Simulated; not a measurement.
## LiBH4: Field gradients at the nuclei

The cell is a Materials Project structure (computed, not necessarily an observed phase), taken as it stands.

```xyz
24
Lattice="6.9508 0.0000 0.0000 0.0000 4.3380 0.0000 0.0000 0.0000 6.6204" Properties=species:S:1:pos:R:3 pbc="T T T"
Li    1.1105    1.0845    0.7222
Li    5.8403    3.2535    5.8982
Li    2.3649    3.2535    4.0324
Li    4.5859    1.0845    2.5880
B     2.1093    1.0845    2.8355
B     4.8415    3.2535    3.7849
B     1.3661    3.2535    6.1457
B     5.5847    1.0845    0.4747
H     2.0921    2.2786    6.1398
H     4.8587    0.1096    0.4806
H     1.3833    2.0594    2.8296
H     5.5675    4.2285    3.7908
H     4.8587    2.0594    0.4806
H     2.0921    4.2285    6.1398
H     5.5675    2.2786    3.7908
H     1.3833    0.1096    2.8296
H     6.3126    1.0845    6.1197
H     0.6382    3.2535    0.5006
H     4.1136    3.2535    2.8095
H     2.8372    1.0845    3.8108
H     2.7787    1.0845    1.8144
H     4.1721    3.2535    4.8060
H     0.6967    3.2535    5.1246
H     6.2541    1.0845    1.4958
```

Atom numbers follow the list; atoms alike are taken as one site, whose name carries the number of the first.

Level of theory: DFT, r2SCAN, plane waves and PAW, scalar-relativistic, 500 eV cutoff, Γ-centred 4×7×4 k-points, Fermi–Dirac smearing 0.02 eV.

V_zz is the principal component of the electric field gradient with the largest magnitude, η = (V_xx − V_yy)/V_zz and C_Q = eQV_zz/h.

⁶Li: I = 1, Q = -0.8080 mb; B-11: I = 3/2, Q = 40.59 mb; 2H: I = 1, Q = 2.858 mb. Quadrupole moments are those of Pyykkö's year-2017 table.

(1) Give the quadrupolar parameters of the distinct sites.

## Answers

(1) 

```csv
site,atoms (order as listed),first shell,V_zz (10²¹ V/m²),η,C_Q (MHz)
Li,"1, 2, 3, 4",9 H at 1.96–2.34 Å; also 1 B at 2.34 Å,0.034,0.35,-0.001
B,"5, 6, 7, 8",4 H at 1.22 Å,0.15,0.31,0.152
H9,"9, 10, 11, 12, 13, 14, …",1 B at 1.22 Å; also 1 Li at 1.96 Å,1.79,0.16,0.123
H17,"17, 18, 19, 20",1 B at 1.22 Å,1.74,0.03,0.120
H21,"21, 22, 23, 24",1 B at 1.22 Å; also 2 Li at 1.97–1.99 Å,1.69,0.28,0.117
```

At H9, H17 and H21 V_zz points along its bond to B (within 3°) in each case.

The lattice is static: at room temperature BH₄ may turn and average the couplings of its hydrogen.

The run behind this (24 atoms in its input) took 46 s of wall time on one thread of Intel Xeon Platinum 8259CL (Skylake/Cascade Lake). Launch command: `dft run input.yaml --threads 1 --pin off --max-ram 2560MiB --backend cpu --events-out ev --progress --plain --runs-dir out`. The host was shared, so the time is rough. The program was a development build.
